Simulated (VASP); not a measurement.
# TiSe2 in VASP: notebook

The runs below take TiSe2 through single point, with LDA.

The COD entry that gives the cell may itself be a prediction, so a difference from it is no test against experiment.

Program: VASP 6.6.1. These are calculated values, not measurements. Logs are shortened: lines on timing, memory, paths and dates and some standing lists are left out, and cuts for length are marked.

## Step 1: The structure

The cell holds a slab with vacuum, 3 atoms: a = 3.536 Å, b = 3.536 Å, c = 18.064 Å, α = 90.00°, β = 90.00°, γ = 120.00°.

## Step 2: Single point, LDA

File INCAR:

```
PREC = Accurate ; ENCUT = 400
EDIFF = 1E-7 ; ISMEAR = 0
SIGMA = 0.05 ; LREAL = False
LASPH = True ; NELM = 120
ALGO = Normal ; ISIF = 2
LWAVE = False ; LCHARG = False
LDIPOL = True ; IDIPOL = 3
DIPOL = 0.5 0.5 0.500 ; NBANDS = 23
LVHAR = True ; LVACPOTAV = True
```

File KPOINTS:

```
regular mesh
0
Gamma
  6 6 1
```

File POSCAR:

```
TiSe2
1.0
    3.5360000000      0.0000000000      0.0000000000
   -1.7680000000      3.0622658300      0.0000000000
    0.0000000000      0.0000000000     18.0644416000
Se Ti
2 1
Direct
    0.6666666667      0.3333333333      0.4151802843
    0.3333333333      0.6666666667      0.5848197157
    0.0000000000      0.0000000000      0.5000000000
```

Potentials or basis: VASP PAW LDA potentials, release 64 (Se, Ti_sv).

Started as:

```sh
> cat potpaw_LDA.64/Se/POTCAR potpaw_LDA.64/Ti_sv/POTCAR > POTCAR
> mpirun -np 1 vasp_std > vasp.out
```

OUTCAR:

```text
PREC = Accurate
   ENCUT = 400
   EDIFF = 1E-7
   ISMEAR = 0
   LREAL = False
   LASPH = True
   NELM = 120
   ISIF = 2

 Found      7 irreducible k-points:

 Following reciprocal coordinates:
            Coordinates               Weight
  0.000000  0.000000  0.000000      1.000000
  0.166667  0.000000  0.000000      6.000000
  0.333333 -0.000000  0.000000      6.000000
  0.500000  0.000000  0.000000      3.000000
  0.166667  0.166667  0.000000      6.000000
  0.333333  0.166667  0.000000     12.000000
   k-points           NKPTS =      7   k-points in BZ     NKDIM =      7   number of bands    NBANDS=     23
   number of dos      NEDOS =    301   number of ions     NIONS =      3
   total plane-waves  NPLWV =  69120
   dimension x,y,z NGX =    24 NGY =   24 NGZ =  120
   dimension x,y,z NGXF=    48 NGYF=   48 NGZF=  240
   ions per type =               2   1
   NGX,Y,Z   is equivalent  to a cutoff of  11.28, 11.28, 11.04 a.u.
   NGXF,Y,Z  is equivalent  to a cutoff of  22.57, 22.57, 22.09 a.u.
 SYSTEM =  unknown system
   PREC   = accura    normal or accurate (medium, high low for compatibility)
   ISTART =      0    job   : 0-new  1-cont  2-samecut
   ICHARG =      2    charge: 1-file 2-atom 10-const
   ISPIN  =      1    spin polarized calculation?
   LNONCOLLINEAR =      F non collinear calculations
   LSORBIT =      F    spin-orbit coupling
   LASPH  =      T    aspherical Exc in radial PAW
   ENCUT  =  400.0 eV  29.40 Ry    5.42 a.u.   5.77  5.77 29.46*2*pi/ulx,y,z
   NELM   =    120;   NELMIN=  2; NELMDL= -5     # of ELM steps
   EDIFF  = 0.1E-06   stopping-criterion for ELM
   LREAL  =      F    real-space projection
   EDIFFG = 0.1E-05   stopping-criterion for IOM
   NSW    =      0    number of steps for IOM
   IBRION =     -1    ionic relax: 0-MD 1-quasi-New 2-CG
   NFREE  =      0    steps in history (QN), initial steepest desc. (CG)
   ISIF   =      2    stress and relaxation
   ISYM   =      2    0-nonsym 1-usesym 2-fastsym
   POTIM  = 0.5000    time-step for ionic-motion
   TEBEG  =    0.0;   TEEND  =   0.0 temperature during run
   PSTRESS=    0.0 pullay stress
   NELECT =      24.0000    total number of electrons
   NUPDOWN=      -1.0000    fix difference up-down
   EMIN   =  10.00;   EMAX   =-10.00  energy-range for DOS
   EFERMI =   0.00;   METHOD = LEGACY
   ISMEAR =     0;   SIGMA  =   0.05  broadening in eV -4-tet -1-fermi 0-gaus
   EFERMI_NEDOS =   21; number of points for ismear=-14 and -15
   IALGO  =     38    algorithm
   IMIX   =      4    mixing-type and parameters
     AMIX     =   0.40;   BMIX     =  1.00
     AMIX_MAG =   1.60;   BMIX_MAG =  1.00
  volume/ion in A,a.u.               =      65.20       440.00
  Fermi-wavevector in a.u.,A,eV,Ry     =   0.813490  1.537272  9.003864  0.661765
  Thomas-Fermi vector in A             =   1.923224
   LORBIT       =      0    0 simple, 1 ext, 2 COOP (PROOUT), +10 PAW based schemes
   GGA     = CA    functional components
   LHFCALC =     F    Hartree Fock is set to
   AEXX    =    0.0000 exact exchange contribution
   IVDW    =     0    specifies the selected vdW correction
   LEPSILON=     F    determine dielectric tensor
   LRPA    =     F    only Hartree local field effects (RPA)
 non-spin polarized calculation
 Gauss-broadening in eV      SIGMA  =   0.05
  energy-cutoff  :      400.00
  volume of cell :      195.60
 maximum number of plane-waves:      3576
 NGX is ok and might be reduce to    24
   NGX = 11   NGY = 11   NGZ = 59

 dipolmoment           0.000000      0.000000      0.000000 electrons x Angstroem

 number of electron      24.0000009 magnetization

 dipolmoment           0.000000      0.000000     -0.000000 electrons x Angstroem

 Free energy of the ion-electron system (eV)
  ---------------------------------------------------
  ext. energy  EPLUGINS =         0.00000000
  ---------------------------------------------------
  free energy    TOTEN  =       -20.06541933 eV

  energy without entropy =      -20.06326667  energy(sigma->0) =      -20.06434300

 E-fermi :  -2.2113     XC(G=0):  -4.0087

 val. band max:       -2.2264701469   @ k =   0.5000   0.0000   0.0000
 cond. band min:      -2.0863004088   @ k =   0.3333  -0.0000   0.0000
 fundamental gap:      0.1401697381
 Fermi energy:        -2.2112812795

 k-point     1 :       0.0000    0.0000    0.0000
  band No.  band energies     occupation
      1     -59.0815      2.00000
      2     -35.7104      2.00000
      3     -35.6842      2.00000
      4     -35.6842      2.00000
      5     -15.8188      2.00000
      6     -14.8711      2.00000
[... 15 lines left out ...]
     22       5.1894      0.00000
     23       5.4290      0.00000

 k-point     2 :       0.1667    0.0000    0.0000
  band No.  band energies     occupation
      1     -59.0797      2.00000
      2     -35.7076      2.00000
      3     -35.7051      2.00000
      4     -35.6894      2.00000
      5     -15.5377      2.00000
      6     -14.7474      2.00000
[... 15 lines left out ...]
     22       5.6889      0.00000
     23       6.0020      0.00000

 k-point     3 :       0.3333   -0.0000    0.0000
  band No.  band energies     occupation
      1     -59.0756      2.00000
      2     -35.7532      2.00000
      3     -35.6999      2.00000
      4     -35.6954      2.00000
      5     -14.8755      2.00000
      6     -14.4802      2.00000
[... 15 lines left out ...]
     22       5.7166      0.00000
     23       6.2423      0.00000

 k-point     4 :       0.5000    0.0000    0.0000
  band No.  band energies     occupation
      1     -59.0736      2.00000
      2     -35.7760      2.00000
      3     -35.7051      2.00000
      4     -35.6903      2.00000
      5     -14.4631      2.00000
      6     -14.3388      2.00000
[... 15 lines left out ...]
     22       6.6007      0.00000
     23       6.8667      0.00000

 k-point     5 :       0.1667    0.1667    0.0000
  band No.  band energies     occupation
      1     -59.0765      2.00000
      2     -35.7373      2.00000
      3     -35.7023      2.00000
      4     -35.6973      2.00000
      5     -15.0593      2.00000
      6     -14.5500      2.00000
[... 15 lines left out ...]
     22       6.1319      0.00000
     23       6.5448      0.00000

 k-point     6 :       0.3333    0.1667    0.0000
  band No.  band energies     occupation
      1     -59.0736      2.00000
      2     -35.7640      2.00000
      3     -35.7171      2.00000
      4     -35.6904      2.00000
      5     -14.4796      2.00000
      6     -14.3378      2.00000
[... 15 lines left out ...]
     22       6.5694      0.00000
     23       6.8623      0.00000

 [... further k-points ...]
[... 5 lines left out ...]
  --------------------------------------------------------------------------------------
  -------------------------------------------------------------------------------------
  Total       -2.1908077     -2.1908077     -1.0947006      0.0000000      0.0000000      0.0000000
  in kB      -17.9446566    -17.9446566     -8.9665682      0.0000000      0.0000000      0.0000000
  external PRESSURE =     -14.9519605 kB  Pullay stress =       0.0000000 kB

 VOLUME and BASIS-vectors are now :
 -----------------------------------------------------------------------------
  energy-cutoff  :      400.00
  volume of cell :      195.60
      direct lattice vectors                 reciprocal lattice vectors
     3.536000000  0.000000000  0.000000000     0.282805430  0.163277791  0.000000000
    -1.768000000  3.062265830  0.000000000     0.000000000  0.326555582  0.000000000
     0.000000000  0.000000000 18.064441600     0.000000000  0.000000000  0.055357371

 POSITION                                       TOTAL-FORCE (eV/Angst)
 -----------------------------------------------------------------------------------
      1.76800      1.02076      7.50000        -0.000000     -0.000000      0.330250
     -0.00000      2.04151     10.56444         0.000000      0.000000     -0.330250
      0.00000      0.00000      9.03222         0.000000      0.000000      0.000000
 -----------------------------------------------------------------------------------
    total drift:                                0.000000     -0.000000      0.000000

  FREE ENERGIE OF THE ION-ELECTRON SYSTEM (eV)
  ---------------------------------------------------
  free  energy   TOTEN  =       -20.0654193262 eV

  energy  without entropy=      -20.0632666668  energy(sigma->0) =      -20.06434300

 vacuum level on the upper side and lower side of the slab         3.423         3.423
```

Wall time 45 s (1 thread of AMD EPYC 7R13 (Zen 3), shared host); peak memory 0.17 GiB.

These settings aren't checked as converged: the numbers below hold their error.

What came out:

* Free energy: -20.0654 eV
* Largest force: 0.330 eV/Å
* Band gap on the k mesh: none (metal or under the smearing width)
* Work function of the upper face: 5.63 eV
* Work function of the lower face: 5.63 eV

## Step 3: Single point, LDA

This run uses another cell than the first one, of 54.37 Å³/atom, 0.834 times its volume.

Changes to INCAR since step 2:

```diff
@@ -2,3 +2,3 @@
 EDIFF = 1E-7 ; ISMEAR = 0
-SIGMA = 0.05 ; LREAL = False
+SIGMA = 0.2 ; LREAL = False
 LASPH = True ; NELM = 120
```

File KPOINTS:

```
regular mesh
0
Gamma
  7 7 1
```

File POSCAR:

```
TiSe2
1.0
    3.5360000000      0.0000000000      0.0000000000
   -1.7680000000      3.0622658300      0.0000000000
    0.0000000000      0.0000000000     15.0644416000
Se Ti
2 1
Direct
    0.6666666667      0.3333333333      0.3982889084
    0.3333333333      0.6666666667      0.6017110916
    0.0000000000      0.0000000000      0.5000000000
```

Potentials or basis: VASP PAW LDA potentials, release 64 (Se, Ti_sv).

Started as:

```sh
> cat potpaw_LDA.64/Se/POTCAR potpaw_LDA.64/Ti_sv/POTCAR > POTCAR
> mpirun -np 1 vasp_std > vasp.out
```

It took 37 s on 1 thread of AMD EPYC 7R13 (Zen 3), shared host; peak memory 0.15 GiB.

These settings aren't checked as converged: the numbers below hold their error.

Results:

```yaml
Free_energy: -20.0813 eV
Largest_force: 0.348 eV/Å
Band_gap_on_the_k_mesh: none (metal or under the smearing width)
Work_function_of_the_upper_face: 5.69 eV
Work_function_of_the_lower_face: 5.69 eV
```

## Step 4: Single point, LDA

This run uses another cell than the first one, of 54.37 Å³/atom, 0.834 times its volume.

Changes to INCAR since step 3:

```diff
@@ -1,4 +1,4 @@
 PREC = Accurate ; ENCUT = 400
-EDIFF = 1E-7 ; ISMEAR = 0
-SIGMA = 0.2 ; LREAL = False
+EDIFF = 1E-5 ; ISMEAR = 0
+SIGMA = 0.05 ; LREAL = False
 LASPH = True ; NELM = 120
```

KPOINTS is that of step 3.

POSCAR is that of step 3.

Started as:

```sh
> cat potpaw_LDA.64/Se/POTCAR potpaw_LDA.64/Ti_sv/POTCAR > POTCAR
> mpirun -np 1 vasp_std > vasp.out
```

Run time: 30 s. Hardware: 1 thread of AMD EPYC 7R13 (Zen 3), shared host; peak memory 0.15 GiB.

These settings aren't checked as converged: the numbers below hold their error.

Results:

```
Free energy                     : -20.0714 eV
Largest force                   : 0.349 eV/Å
Band gap on the k mesh          : none (metal or under the smearing width)
Work function of the upper face : 5.63 eV
Work function of the lower face : 5.63 eV
```

## Step 5: Single point, LDA

Changes to INCAR since step 4:

```diff
@@ -1,3 +1,3 @@
 PREC = Accurate ; ENCUT = 400
-EDIFF = 1E-5 ; ISMEAR = 0
+EDIFF = 1E-7 ; ISMEAR = 0
 SIGMA = 0.05 ; LREAL = False
```

KPOINTS is that of step 4.

File POSCAR:

```
TiSe2
1.0
    3.5360000000      0.0000000000      0.0000000000
   -1.7680000000      3.0622658300      0.0000000000
    0.0000000000      0.0000000000     18.0644416000
Se Ti
2 1
Direct
    0.6666666667      0.3333333333      0.4151802843
    0.3333333333      0.6666666667      0.5848197157
    0.0000000000      0.0000000000      0.5000000000
```

Started as:

```sh
> cat potpaw_LDA.64/Se/POTCAR potpaw_LDA.64/Ti_sv/POTCAR > POTCAR
> mpirun -np 1 vasp_std > vasp.out
```

It took 44 s on 1 thread of AMD EPYC 7R13 (Zen 3), shared host; peak memory 0.17 GiB.

The run converged, but some of its settings lie outside the range that counts as converged, so its numbers aren't taken as properties of the slab.

What came out:

| Quantity | Value |
| --- | --- |
| Free energy | -20.0715 eV |
| Largest force | 0.349 eV/Å |
| Band gap on the k mesh | none (metal or under the smearing width) |
| Work function of the upper face | 5.64 eV |
| Work function of the lower face | 5.64 eV |
